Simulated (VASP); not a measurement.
# PtSe2 in VASP: settings compared

The runs below take PtSe2 through relaxation of cell and atoms, with PBE+D3(BJ), PBE.

Program: VASP 6.6.1. These are calculated values, not measurements. Logs are shortened: lines on timing, memory, paths and dates and some standing lists are left out, and cuts for length are marked.

## (1) The structure

The cell holds a slab with vacuum, 6 atoms: a = 3.724 Å, b = 3.724 Å, c = 25.593 Å, α = 90.00°, β = 90.00°, γ = 120.00°.

## (2) Relaxation of cell and atoms, PBE+D3(BJ)

INCAR

```
SYSTEM = PtSe2
PREC = Accurate ; ENCUT = 600
EDIFF = 1E-6 ; ISMEAR = 0
SIGMA = 0.03 ; LREAL = .False.
LASPH = .True. ; NELM = 80
ALGO = Normal ; ISIF = 3
LWAVE = .False. ; LCHARG = .False.
GGA = PE ; IVDW = 12
IBRION = 2 ; NSW = 90
EDIFFG = -0.01 ; LATTICE_CONSTRAINTS = .TRUE. .TRUE. .FALSE.
KPAR = 2
```

KPOINTS

```
regular mesh
0
Gamma
  9 9 1
  0 0 0
```

POSCAR

```
PtSe2
1.0
    3.7240000000      0.0000000000      0.0000000000
   -1.8620000000      3.2250786000      0.0000000000
    0.0000000000      0.0000000000     25.5930000000
Se Pt
4 2
Direct
    0.6666666700      0.3333333300      0.3516586600
    0.3333333300      0.6666666700      0.4505528900
    0.6666666700      0.3333333300      0.5494471100
    0.3333333300      0.6666666700      0.6483413400
    0.0000000000      0.0000000000      0.4011057700
    0.0000000000      0.0000000000      0.5988942300
```

Potentials or basis: VASP PAW PBE potentials, release 64 (Se, Pt).

Command:

```bash
> cat potpaw_PBE.64/Se/POTCAR potpaw_PBE.64/Pt/POTCAR > POTCAR
> mpirun -np 2 vasp_std > vasp.out
```

OUTCAR:

```text
SYSTEM = PtSe2
   PREC = Accurate
   ENCUT = 600
   EDIFF = 1E-6
   ISMEAR = 0
   LREAL = .False.
   LASPH = .True.
   NELM = 80
   ISIF = 3
   GGA = PE
   IVDW = 12
   IBRION = 2
   NSW = 90
   EDIFFG = -0.01
 IVDW          = 12

 ion  position               nearest neighbor table
   1  0.667  0.333  0.352-   5 2.49   5 2.49   5 2.49
   2  0.333  0.667  0.451-   5 2.49   5 2.49   5 2.49
   3  0.667  0.333  0.549-   6 2.49   6 2.49   6 2.49
   4  0.333  0.667  0.648-   6 2.49   6 2.49   6 2.49
   5  0.000  0.000  0.401-   1 2.49   1 2.49   1 2.49   2 2.49   2 2.49   2 2.49
   6  0.000  0.000  0.599-   4 2.49   4 2.49   4 2.49   3 2.49   3 2.49   3 2.49

  LATTYP: Found a hexagonal cell.
 ALAT       =     3.7240000000
 C/A-ratio  =     6.8724489796

  Lattice vectors:

 A1 = (   3.7240000000,   0.0000000000,   0.0000000000)
 A2 = (  -1.8620000000,   3.2250786000,   0.0000000000)
 A3 = (   0.0000000000,   0.0000000000,  25.5930000000)

Analysis of symmetry for initial positions (statically):
=====================================================================
 Subroutine PRICEL returns:
 Original cell was already a primitive cell.

 Routine SETGRP: Setting up the symmetry group for a
 hexagonal supercell.

 Subroutine GETGRP returns: Found 12 space group operations
 (whereof 12 operations were pure point group operations)
 out of a pool of 24 trial point group operations.

The static configuration has the point symmetry D_3d.

Analysis of symmetry for dynamics (positions and initial velocities):
=====================================================================
 Subroutine PRICEL returns:
 Original cell was already a primitive cell.

 Routine SETGRP: Setting up the symmetry group for a
 hexagonal supercell.

 Subroutine GETGRP returns: Found 12 space group operations
 (whereof 12 operations were pure point group operations)
 out of a pool of 24 trial point group operations.

The dynamic configuration has the point symmetry D_3d.

 Subroutine INISYM returns: Found 12 space group operations
 (whereof 12 operations are pure point group operations),
 and found     1 'primitive' translations

----------------------------------------------------------------------------------------

                                     Primitive cell

  volume of cell :     307.3769

  direct lattice vectors                    reciprocal lattice vectors
     3.724000000  0.000000000  0.000000000     0.268528464  0.155034981  0.000000000
    -1.862000000  3.225078600  0.000000000     0.000000000  0.310069962  0.000000000
     0.000000000  0.000000000 25.593000000     0.000000000  0.000000000  0.039073184

[... 72 lines left out ...]
   ISPIN  =      1    spin polarized calculation?
   LNONCOLLINEAR =      F non collinear calculations
   LSORBIT =      F    spin-orbit coupling
   LASPH  =      T    aspherical Exc in radial PAW
   ENCUT  =  600.0 eV  44.10 Ry    6.64 a.u.   7.44  7.44 51.12*2*pi/ulx,y,z
   NELM   =     80;   NELMIN=  2; NELMDL= -5     # of ELM steps
   EDIFF  = 0.1E-05   stopping-criterion for ELM
   LREAL  =      F    real-space projection
   EDIFFG = -.1E-01   stopping-criterion for IOM
   NSW    =     90    number of steps for IOM
   IBRION =      2    ionic relax: 0-MD 1-quasi-New 2-CG
   NFREE  =      1    steps in history (QN), initial steepest desc. (CG)
   ISIF   =      3    stress and relaxation
   ISYM   =      2    0-nonsym 1-usesym 2-fastsym
   POTIM  = 0.5000    time-step for ionic-motion
   TEBEG  =    0.0;   TEEND  =   0.0 temperature during run
   PSTRESS=    0.0 pullay stress
   NELECT =      44.0000    total number of electrons
   NUPDOWN=      -1.0000    fix difference up-down
   EMIN   =  10.00;   EMAX   =-10.00  energy-range for DOS
   EFERMI =   0.00;   METHOD = LEGACY
   ISMEAR =     0;   SIGMA  =   0.03  broadening in eV -4-tet -1-fermi 0-gaus
   EFERMI_NEDOS =   21; number of points for ismear=-14 and -15
   IALGO  =     38    algorithm
   IMIX   =      4    mixing-type and parameters
     AMIX     =   0.40;   BMIX     =  1.00
     AMIX_MAG =   1.60;   BMIX_MAG =  1.00
  volume/ion in A,a.u.               =      51.23       345.71
  Fermi-wavevector in a.u.,A,eV,Ry     =   0.856384  1.618332  9.978431  0.733394
  Thomas-Fermi vector in A             =   1.973278
   LORBIT       =      0    0 simple, 1 ext, 2 COOP (PROOUT), +10 PAW based schemes
   GGA     = PE    functional components
   LHFCALC =     F    Hartree Fock is set to
   AEXX    =    0.0000 exact exchange contribution
   IVDW    =    12    specifies the selected vdW correction
   LEPSILON=     F    determine dielectric tensor
   LRPA    =     F    only Hartree local field effects (RPA)
 conjugate gradient relaxation of ions
 non-spin polarized calculation
 Gauss-broadening in eV      SIGMA  =   0.03
  energy-cutoff  :      600.00
  volume of cell :      307.38
 maximum number of plane-waves:     10339
 NGX is ok and might be reduce to    30
   NGX = 15   NGY = 15   NGZ =103

--------------------------------------- Ionic step        1  -------------------------------------------

 number of electron      44.0000001 magnetization

 Free energy of the ion-electron system (eV)
  ---------------------------------------------------
  ext. energy  EPLUGINS =         0.00000000
  ---------------------------------------------------
  free energy    TOTEN  =       -28.43750433 eV

  energy without entropy =      -28.43750433  energy(sigma->0) =      -28.43750433

------------------------ aborting loop because EDIFF is reached ----------------------------------------

 Edisp (eV)   -2.29984

 E8    (eV) :    -1.0225
[... 117 lines left out ...]
  FREE ENERGIE OF THE ION-ELECTRON SYSTEM (eV)
  ---------------------------------------------------
  free  energy   TOTEN  =       -30.7770095869 eV

  energy  without entropy=      -30.7770095869  energy(sigma->0) =      -30.77700959

[... ionic steps 4 to 22 ...]

--------------------------------------- Ionic step       23  -------------------------------------------

 number of electron      43.9999998 magnetization

------------------------ aborting loop because EDIFF is reached ----------------------------------------
[... 83 lines left out ...]
--------------------------------------- Ionic step       25  -------------------------------------------

 number of electron      43.9999998 magnetization

 Free energy of the ion-electron system (eV)
  ---------------------------------------------------
  ext. energy  EPLUGINS =         0.00000000
  ---------------------------------------------------
  free energy    TOTEN  =       -28.48905277 eV

  energy without entropy =      -28.48905277  energy(sigma->0) =      -28.48905277

 E-fermi :  -0.2754     XC(G=0):  -4.6930

 val. band max:       -0.4188041266   @ k =   0.1111   0.0000   0.0000
 cond. band min:      -0.0670002856   @ k =   0.2222   0.0000   0.0000
 fundamental gap:      0.3518038410
 Fermi energy:        -0.2754207776

 k-point     1 :       0.0000    0.0000    0.0000
  band No.  band energies     occupation
      1     -15.7003      2.00000
      2     -15.2323      2.00000
      3     -13.9014      2.00000
      4     -13.2916      2.00000
      5      -6.9826      2.00000
      6      -6.4784      2.00000
[... 374 lines left out ...]
  FREE ENERGIE OF THE ION-ELECTRON SYSTEM (eV)
  ---------------------------------------------------
  free  energy   TOTEN  =       -30.7954049683 eV

  energy  without entropy=      -30.7954049683  energy(sigma->0) =      -30.79540497

 reached required accuracy - stopping structural energy minimisation
```

Run time: 24 min. Hardware: 2 MPI ranks of Intel Xeon Platinum 8259CL at 2.50GHz (Skylake/Cascade Lake), shared host; peak memory 0.56 GiB.

What came out:

| Property | Result |
| --- | --- |
| Free energy | -30.7954 eV |
| Relaxed volume | 51.49 Å³/atom |
| Relaxed cell | a = 3.733 Å, b = 3.733 Å, c = 25.593 Å, α = 90.00°, β = 90.00°, γ = 120.00° |
| Space group after relaxing (to 0.05 Å) | P-3m1 (No. 164) |
| Energy gained by relaxing | 9.7 meV/atom |
| Ionic steps | 25 |
| Largest force after relaxing | 0.008 eV/Å |
| Band gap on the k mesh | 0.35 eV, indirect (least direct gap 0.79 eV) |
| Dispersion energy per atom | -0.384 eV |

Forces on the atoms (eV/Å):
```
Se   0.000  0.000  0.001
Se   0.000  0.000 -0.005
Se   0.000  0.000  0.005
Se   0.000  0.000 -0.001
Pt   0.000  0.000  0.008
Pt   0.000  0.000 -0.008
```

Step by step:
| step | energy change (eV) | largest force (eV/Å) | pressure (GPa) | volume (Å³) |
| --- | --- | --- | --- | --- |
| 1 | 0.0000 | 0.6631 | 1.31 | 307.38 |
| 2 | 0.0066 | 0.2822 | -1.51 | 319.92 |
| 3 | -0.0397 | 0.1879 | -0.12 | 313.28 |
| 4 | -0.0488 | 0.1632 | -0.08 | 311.57 |
| 5 | -0.0543 | 0.1463 | 0.00 | 308.82 |
| 6 | -0.0564 | 0.0362 | -0.06 | 308.19 |
| 7 | -0.0564 | 0.0235 | -0.05 | 308.29 |
| 8 | -0.0565 | 0.0143 | -0.02 | 308.22 |
| 9 | -0.0565 | 0.0223 | 0.02 | 308.11 |
| 10 | -0.0566 | 0.0219 | 0.02 | 308.12 |
| 11 | -0.0566 | 0.0232 | 0.02 | 308.17 |
| 12 | -0.0567 | 0.0274 | 0.01 | 308.26 |
| 13 | -0.0568 | 0.0334 | 0.00 | 308.45 |
| 14 | -0.0570 | 0.0450 | 0.00 | 308.83 |
| 15 | -0.0570 | 0.0684 | -0.03 | 309.58 |
| 16 | -0.0571 | 0.0543 | -0.01 | 309.13 |
| 17 | -0.0573 | 0.0301 | -0.03 | 309.27 |
| 18 | -0.0575 | 0.0368 | -0.07 | 309.51 |
| 19 | -0.0577 | 0.0434 | -0.01 | 309.24 |
| 20 | -0.0577 | 0.0483 | 0.02 | 309.04 |
| 21 | -0.0577 | 0.0583 | 0.09 | 308.64 |
| 22 | -0.0578 | 0.0514 | 0.03 | 308.93 |
| 23 | -0.0580 | 0.0214 | 0.01 | 308.92 |
| 24 | -0.0580 | 0.0251 | -0.01 | 308.91 |
| 25 | -0.0581 | 0.0081 | 0.00 | 308.92 |

Final structure:
```
CELL_PARAMETERS angstrom
3.73333 0.00000 0.00000
-1.86666 3.23316 0.00000
0.00000 0.00000 25.59300
ATOMIC_POSITIONS crystal
Se 0.66667 0.33333 0.35140
Se 0.33333 0.66667 0.45346
Se 0.66667 0.33333 0.54654
Se 0.33333 0.66667 0.64860
Pt 0.00000 0.00000 0.40303
Pt 0.00000 0.00000 0.59697
```

Caveat: spin-orbit coupling is left out, which moves the levels of the heavy elements. Zero-point motion and thermal expansion aren't in these numbers.

## (3) Relaxation of cell and atoms, PBE+D3(BJ)

This run uses another cell than the first one, of 51.49 Å³/atom, 1.005 times its volume.

INCAR

```
SYSTEM = PtSe2
PREC = Accurate ; ENCUT = 600
EDIFF = 1E-7 ; ISMEAR = 0
SIGMA = 0.03 ; LREAL = .False.
LASPH = .True. ; NELM = 80
ALGO = Normal ; ISIF = 3
LWAVE = .False. ; LCHARG = .False.
GGA = PE ; IVDW = 12
IBRION = 2 ; NSW = 90
EDIFFG = -0.005 ; LATTICE_CONSTRAINTS = .TRUE. .TRUE. .FALSE.
KPAR = 2
```

KPOINTS is that of step 2.

POSCAR

```
PtSe2                                   
1.0
    3.7333271858      0.0000000000      0.0000000000
   -1.8666635929      3.2331561798      0.0000000000
    0.0000000000      0.0000000000     25.5930000000
  Se              Pt            
     4     2
Direct
     0.6666666699999979    0.3333333300000021    0.3514030513940719
     0.3333333300000021    0.6666666699999979    0.4534619015704219
     0.6666666699999979    0.3333333300000021    0.5465380984295780
     0.3333333300000021    0.6666666699999979    0.6485969486059280
     0.0000000000000000    0.0000000000000000    0.4030273941345053
     0.0000000000000000    0.0000000000000000    0.5969726058654945
```

Potentials or basis: VASP PAW PBE potentials, release 64 (Se, Pt).

Command:

```bash
> cat potpaw_PBE.64/Se/POTCAR potpaw_PBE.64/Pt/POTCAR > POTCAR
> mpirun -np 2 vasp_std > vasp.out
```

It took 8.9 min on 2 MPI ranks of Intel Xeon Platinum 8259CL at 2.50GHz (Skylake/Cascade Lake), shared host; peak memory 0.55 GiB.

Results (log left out):

* Free energy: -30.7955 eV
* Relaxed volume: 51.51 Å³/atom
* Relaxed cell: a = 3.734 Å, b = 3.734 Å, c = 25.593 Å, α = 90.00°, β = 90.00°, γ = 120.00°
* Space group after relaxing (to 0.05 Å): P-3m1 (No. 164)
* Energy gained by relaxing: 0.0 meV/atom
* Ionic steps: 9
* Largest force after relaxing: 0.003 eV/Å
* Band gap on the k mesh: 0.35 eV, indirect (least direct gap 0.79 eV)
* Dispersion energy per atom: -0.384 eV

Forces on the atoms (eV/Å):
```
Se   0.000  0.000  0.002
Se   0.000  0.000  0.003
Se   0.000  0.000 -0.003
Se   0.000  0.000 -0.002
Pt   0.000  0.000  0.001
Pt   0.000  0.000 -0.001
```

Final structure:
```
CELL_PARAMETERS angstrom
3.73407 0.00000 0.00000
-1.86704 3.23380 0.00000
0.00000 0.00000 25.59300
ATOMIC_POSITIONS crystal
Se 0.66667 0.33333 0.35144
Se 0.33333 0.66667 0.45345
Se 0.66667 0.33333 0.54655
Se 0.33333 0.66667 0.64856
Pt 0.00000 0.00000 0.40306
Pt 0.00000 0.00000 0.59694
```

Levels at points of the mesh, in eV from the valence-band top:
```csv
k point,band 18,band 19,band 20,band 21,band 22,band 23,band 24,band 25,band 26
"(0.00, 0.00, 0.00)",-1.20,-1.20,-0.90,-0.90,-0.26,1.70,1.70,2.21,2.21
```

Caveat: spin-orbit coupling is left out, which moves the levels of the heavy elements.

[end of part 1 of 2]
